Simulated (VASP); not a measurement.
# GeSe2 (I-42d) in VASP: single point with PBE

Aim: the single point of GeSe2 with PBE.

Everything below comes from runs of VASP 6.6.1. Logs are shortened: lines on timing, memory, paths and dates and some standing lists are left out, and cuts for length are marked.

### 1 The crystal as given

The structure is tetragonal, space group I-42d (No. 122). Conventional cell: a = 5.937 Å, b = 5.937 Å, c = 9.571 Å, α = 90.00°, β = 90.00°, γ = 90.00°. Ge (site symmetry -4) is surrounded by 4 Se at 2.37 Å. Around Se (site symmetry 2) lie 2 Ge at 2.37 Å.

The cell comes from a database or a generator and needn't be the stable form of this composition.

### 2 Single point, PBE

INCAR

```
SYSTEM = GeSe2
  PREC = Accurate
  ENCUT = 520
  EDIFF = 1E-6
  ISMEAR = 0
  SIGMA = 0.05
  LREAL = .FALSE.
  LASPH = .TRUE.
  NELM = 100
  ALGO = Fast
  ISIF = 2
  LWAVE = .FALSE.
  LCHARG = .TRUE.
  GGA = PE
  LELF = .TRUE.
  LVHAR = .TRUE.
  NBANDS = 35
```

KPOINTS

```
regular mesh
0
G
  6 6 6
  0 0 0
```

POSCAR

```
GeSe2
1.0
   -2.9683150457      2.9683150457      4.7856540259
    2.9683150457     -2.9683150457      4.7856540259
    2.9683150457      2.9683150457     -4.7856540259
Ge Se
2 4
Direct
    0.7500000000      0.2500000000      0.5000000000
    0.0000000000      0.0000000000      0.0000000000
    0.6370432200      0.6250000000      0.5120432200
    0.3750000000      0.8870432200      0.0120432200
    0.8750000000      0.3629567800      0.9879567800
    0.1129567800      0.1250000000      0.4879567800
```

Potentials or basis: VASP PAW PBE potentials, release 64 (Ge_d, Se).

The run is started by

```console
$ cat potpaw_PBE.64/Ge_d/POTCAR potpaw_PBE.64/Se/POTCAR > POTCAR
$ mpirun -np 1 vasp_std > vasp.out
```

OUTCAR:

```text
SYSTEM = GeSe2
   PREC = Accurate
   ENCUT = 520
   EDIFF = 1E-6
   ISMEAR = 0
   LREAL = .FALSE.
   LASPH = .TRUE.
   NELM = 100
   ISIF = 2
   GGA = PE

 ion  position               nearest neighbor table
   1  0.750  0.250  0.500-   3 2.37   4 2.37   5 2.37   6 2.37
   2  0.000  0.000  0.000-   3 2.37   4 2.37   5 2.37   6 2.37
   3  0.637  0.625  0.512-   1 2.37   2 2.37
   4  0.375  0.887  0.012-   1 2.37   2 2.37
   5  0.875  0.363  0.988-   1 2.37   2 2.37
   6  0.113  0.125  0.488-   1 2.37   2 2.37

  LATTYP: Found a body centered tetragonal cell.
 ALAT       =     5.9366300914
 C/A-ratio  =     1.6122459888

  Lattice vectors:

 A1 = (  -2.9683150457,   2.9683150457,   4.7856540259)
 A2 = (   2.9683150457,  -2.9683150457,   4.7856540259)
 A3 = (   2.9683150457,   2.9683150457,  -4.7856540259)

Analysis of symmetry for initial positions (statically):
=====================================================================
 Subroutine PRICEL returns:
 Original cell was already a primitive cell.

 Routine SETGRP: Setting up the symmetry group for a
 body centered tetragonal supercell.

 Subroutine GETGRP returns: Found  8 space group operations
 (whereof  4 operations were pure point group operations)
 out of a pool of 16 trial point group operations.

The static configuration has the point symmetry S_4 .
 The point group associated with its full space group is D_2d.

Analysis of symmetry for dynamics (positions and initial velocities):
=====================================================================
 Subroutine PRICEL returns:
 Original cell was already a primitive cell.

 Routine SETGRP: Setting up the symmetry group for a
 body centered tetragonal supercell.

 Subroutine GETGRP returns: Found  8 space group operations
 (whereof  4 operations were pure point group operations)
 out of a pool of 16 trial point group operations.

The dynamic configuration has the point symmetry S_4 .
 The point group associated with its full space group is D_2d.

 Subroutine INISYM returns: Found  8 space group operations
 (whereof  4 operations are pure point group operations),
 and found     1 'primitive' translations

----------------------------------------------------------------------------------------

                                     Primitive cell

  volume of cell :     168.6636

  direct lattice vectors                    reciprocal lattice vectors
    -2.968315046  2.968315046  4.785654026     0.000000000  0.168445732  0.104478927
     2.968315046 -2.968315046  4.785654026     0.168445732  0.000000000  0.104478927
     2.968315046  2.968315046 -4.785654026     0.168445732  0.168445732  0.000000000

  length of vectors
     6.365867802  6.365867802  6.365867802     0.198216576  0.198216576  0.238218238

  position of ions in fractional coordinates (direct lattice)
     0.750000000  0.250000000  0.500000000
     0.000000000  0.000000000  0.000000000
     0.637043220  0.625000000  0.512043220
     0.375000000  0.887043220  0.012043220
     0.875000000  0.362956780  0.987956780
     0.112956780  0.125000000  0.487956780

  ion indices of the primitive-cell ions
   primitive index   ion index
                 1           1
                 2           2
                 3           3
                 4           4
                 5           5
                 6           6

----------------------------------------------------------------------------------------

 KPOINTS: regular mesh

Automatic generation of k-mesh.
 Grid dimensions read from file:
 generate k-points for:    6    6    6

 Generating k-lattice:

  Cartesian coordinates                     Fractional coordinates (reciprocal lattice)
     0.000000000  0.028074289  0.017413155     0.166666667  0.000000000  0.000000000
     0.028074289  0.000000000  0.017413155     0.000000000  0.166666667  0.000000000
     0.028074289  0.028074289  0.000000000     0.000000000  0.000000000  0.166666667

  Length of vectors
     0.033036096  0.033036096  0.039703040

  Shift w.r.t. Gamma in fractional coordinates (k-lattice)
     0.000000000  0.000000000  0.000000000

 Subroutine IBZKPT returns following result:
 ===========================================

 Found     30 irreducible k-points:

 Following reciprocal coordinates:
            Coordinates               Weight
  0.000000  0.000000  0.000000      1.000000
  0.166667  0.000000 -0.000000      8.000000
  0.333333  0.000000 -0.000000      8.000000
  0.500000  0.000000 -0.000000      4.000000
  0.166667  0.166667 -0.000000      8.000000
  0.333333  0.166667 -0.000000     16.000000
[... 16 lines left out ...]
 -0.333333 -0.333333  0.166667      8.000000
 -0.166667 -0.333333  0.166667      8.000000
 [... further k-points ...]
   k-points           NKPTS =     30   k-points in BZ     NKDIM =     30   number of bands    NBANDS=     35
   number of dos      NEDOS =    301   number of ions     NIONS =      6
   total plane-waves  NPLWV = 110592
   dimension x,y,z NGX =    48 NGY =   48 NGZ =   48
   dimension x,y,z NGXF=    96 NGYF=   96 NGZF=   96
   ions per type =               2   4
   NGX,Y,Z   is equivalent  to a cutoff of  12.54, 12.54, 12.54 a.u.
   NGXF,Y,Z  is equivalent  to a cutoff of  25.07, 25.07, 25.07 a.u.
 SYSTEM =  GeSe2
   PREC   = accura    normal or accurate (medium, high low for compatibility)
   ISTART =      0    job   : 0-new  1-cont  2-samecut
   ICHARG =      2    charge: 1-file 2-atom 10-const
   ISPIN  =      1    spin polarized calculation?
   LNONCOLLINEAR =      F non collinear calculations
   LSORBIT =      F    spin-orbit coupling
   LASPH  =      T    aspherical Exc in radial PAW
   ENCUT  =  520.0 eV  38.22 Ry    6.18 a.u.  11.84 11.84 11.84*2*pi/ulx,y,z
   NELM   =    100;   NELMIN=  2; NELMDL= -5     # of ELM steps
   EDIFF  = 0.1E-05   stopping-criterion for ELM
   LREAL  =      F    real-space projection
   EDIFFG = 0.1E-04   stopping-criterion for IOM
   NSW    =      0    number of steps for IOM
   IBRION =     -1    ionic relax: 0-MD 1-quasi-New 2-CG
   NFREE  =      0    steps in history (QN), initial steepest desc. (CG)
   ISIF   =      2    stress and relaxation
   ISYM   =      2    0-nonsym 1-usesym 2-fastsym
   POTIM  = 0.5000    time-step for ionic-motion
   TEBEG  =    0.0;   TEEND  =   0.0 temperature during run
   PSTRESS=    0.0 pullay stress
   NELECT =      52.0000    total number of electrons
   NUPDOWN=      -1.0000    fix difference up-down
   EMIN   =  10.00;   EMAX   =-10.00  energy-range for DOS
   EFERMI =   0.00;   METHOD = LEGACY
   ISMEAR =     0;   SIGMA  =   0.05  broadening in eV -4-tet -1-fermi 0-gaus
   EFERMI_NEDOS =   21; number of points for ismear=-14 and -15
   IALGO  =     68    algorithm
   IMIX   =      4    mixing-type and parameters
     AMIX     =   0.40;   BMIX     =  1.00
     AMIX_MAG =   1.60;   BMIX_MAG =  1.00
  volume/ion in A,a.u.               =      28.11       189.70
  Fermi-wavevector in a.u.,A,eV,Ry     =   1.105950  2.089943 16.641633  1.223126
  Thomas-Fermi vector in A             =   2.242444
   LORBIT       =      0    0 simple, 1 ext, 2 COOP (PROOUT), +10 PAW based schemes
   GGA     = PE    functional components
   LHFCALC =     F    Hartree Fock is set to
   AEXX    =    0.0000 exact exchange contribution
   IVDW    =     0    specifies the selected vdW correction
   LEPSILON=     F    determine dielectric tensor
   LRPA    =     F    only Hartree local field effects (RPA)
 non-spin polarized calculation
 RMM-DIIS sequential band-by-band and
 Gauss-broadening in eV      SIGMA  =   0.05
  energy-cutoff  :      520.00
  volume of cell :      168.66
 maximum number of plane-waves:      4561
   NGX = 23   NGY = 23   NGZ = 23

 number of electron      51.9999980 magnetization

 Free energy of the ion-electron system (eV)
  ---------------------------------------------------
  ext. energy  EPLUGINS =         0.00000000
  ---------------------------------------------------
  free energy    TOTEN  =       -24.53672044 eV

  energy without entropy =      -24.53672044  energy(sigma->0) =      -24.53672044

 E-fermi :   2.0931     XC(G=0):  -8.6528

 val. band max:        1.8489288535   @ k =   0.0000   0.0000   0.0000
 cond. band min:       3.5161098779   @ k =   0.5000   0.5000   0.5000
 fundamental gap:      1.6671810244
 Fermi energy:         2.0931223608

 k-point     1 :       0.0000    0.0000    0.0000
  band No.  band energies     occupation
      1     -22.8631      2.00000
      2     -22.8536      2.00000
      3     -22.8536      2.00000
      4     -22.8508      2.00000
      5     -22.8403      2.00000
      6     -22.8403      2.00000
[... 27 lines left out ...]
     34       8.7060      0.00000
     35       8.7068      0.00000

 k-point     2 :       0.1667    0.0000   -0.0000
  band No.  band energies     occupation
      1     -22.8627      2.00000
      2     -22.8541      2.00000
      3     -22.8537      2.00000
      4     -22.8502      2.00000
      5     -22.8411      2.00000
      6     -22.8401      2.00000
[... 27 lines left out ...]
     34       8.5497      0.00000
     35       9.0231      0.00000

 k-point     3 :       0.3333    0.0000   -0.0000
  band No.  band energies     occupation
      1     -22.8618      2.00000
      2     -22.8555      2.00000
      3     -22.8538      2.00000
      4     -22.8484      2.00000
      5     -22.8432      2.00000
      6     -22.8396      2.00000
[... 27 lines left out ...]
     34       8.0927      0.00000
     35       9.1228      0.00000

 k-point     4 :       0.5000    0.0000   -0.0000
  band No.  band energies     occupation
      1     -22.8611      2.00000
      2     -22.8563      2.00000
      3     -22.8538      2.00000
      4     -22.8462      2.00000
      5     -22.8455      2.00000
      6     -22.8394      2.00000
[... 27 lines left out ...]
     34       7.6924      0.00000
     35       9.4780      0.00000

 k-point     5 :       0.1667    0.1667   -0.0000
  band No.  band energies     occupation
      1     -22.8620      2.00000
      2     -22.8554      2.00000
      3     -22.8530      2.00000
      4     -22.8501      2.00000
      5     -22.8408      2.00000
      6     -22.8407      2.00000
[... 638 lines left out ...]
 k-point    22 :      -0.1667    0.5000    0.1667
  band No.  band energies     occupation
      1     -22.8606      2.00000
      2     -22.8563      2.00000
      3     -22.8542      2.00000
      4     -22.8496      2.00000
      5     -22.8423      2.00000
      6     -22.8392      2.00000
[... 27 lines left out ...]
     34       8.0068      0.00000
     35       9.2678      0.00000

 k-point    23 :      -0.3333   -0.3333    0.1667
  band No.  band energies     occupation
      1     -22.8602      2.00000
      2     -22.8566      2.00000
      3     -22.8535      2.00000
      4     -22.8516      2.00000
      5     -22.8401      2.00000
      6     -22.8399      2.00000
[... 27 lines left out ...]
     34       8.1424      0.00000
     35       9.0093      0.00000

 k-point    24 :      -0.1667   -0.3333    0.1667
  band No.  band energies     occupation
      1     -22.8613      2.00000
      2     -22.8551      2.00000
      3     -22.8542      2.00000
      4     -22.8514      2.00000
      5     -22.8404      2.00000
      6     -22.8394      2.00000
[... 27 lines left out ...]
     34       8.2578      0.00000
     35       8.9745      0.00000

 [... further k-points ...]

------------------------ aborting loop because EDIFF is reached ----------------------------------------

  FORCE on cell =-STRESS in cart. coord.  units (eV):
  Direction    XX          YY          ZZ          XY          YZ          ZX
  --------------------------------------------------------------------------------------
  -------------------------------------------------------------------------------------
  Total        2.4322632      2.4322632      1.8457154      0.0000000      0.0000000      0.0000000
  in kB       23.1046758     23.1046758     17.5329115      0.0000000      0.0000000      0.0000000
  external PRESSURE =      21.2474210 kB  Pullay stress =       0.0000000 kB

 VOLUME and BASIS-vectors are now :
 -----------------------------------------------------------------------------
  energy-cutoff  :      520.00
  volume of cell :      168.66
      direct lattice vectors                 reciprocal lattice vectors
    -2.968315046  2.968315046  4.785654026     0.000000000  0.168445732  0.104478927
     2.968315046 -2.968315046  4.785654026     0.168445732  0.000000000  0.104478927
     2.968315046  2.968315046 -4.785654026     0.168445732  0.168445732  0.000000000

 POSITION                                       TOTAL-FORCE (eV/Angst)
 -----------------------------------------------------------------------------------
     -0.00000      2.96832      2.39283        -0.000000      0.000000      0.000000
      0.00000      0.00000      0.00000        -0.000000     -0.000000      0.000000
      1.48416      1.55565      3.58924        -0.000000     -0.308314      0.000000
      1.55565     -1.48416      5.98207        -0.308314     -0.000000      0.000000
      1.41266      4.45247      1.19641         0.308314      0.000000     -0.000000
      1.48416      1.41266     -1.19641        -0.000000      0.308314     -0.000000
 -----------------------------------------------------------------------------------
    total drift:                               -0.000008     -0.000008     -0.000003

  FREE ENERGIE OF THE ION-ELECTRON SYSTEM (eV)
  ---------------------------------------------------
  free  energy   TOTEN  =       -24.5367204365 eV

  energy  without entropy=      -24.5367204365  energy(sigma->0) =      -24.53672044
```

It took 2.1 min on 1 thread of Intel Xeon Platinum 8559C (Emerald Rapids), shared host; peak memory 0.4 GiB.

Results:

| Quantity | Value |
| --- | --- |
| Free energy | -24.5367 eV |
| Pressure | 2.1 GPa |
| Largest force | 0.308 eV/Å |
| Band gap on the k mesh | 1.67 eV, indirect (least direct gap 1.81 eV) |

Forces on the atoms (eV/Å):
```
Ge   0.000  0.000  0.000
Ge   0.000  0.000  0.000
Se   0.000 -0.308  0.000
Se  -0.308  0.000  0.000
Se   0.308  0.000  0.000
Se   0.000  0.308  0.000
```

A k mesh can miss the band edges.
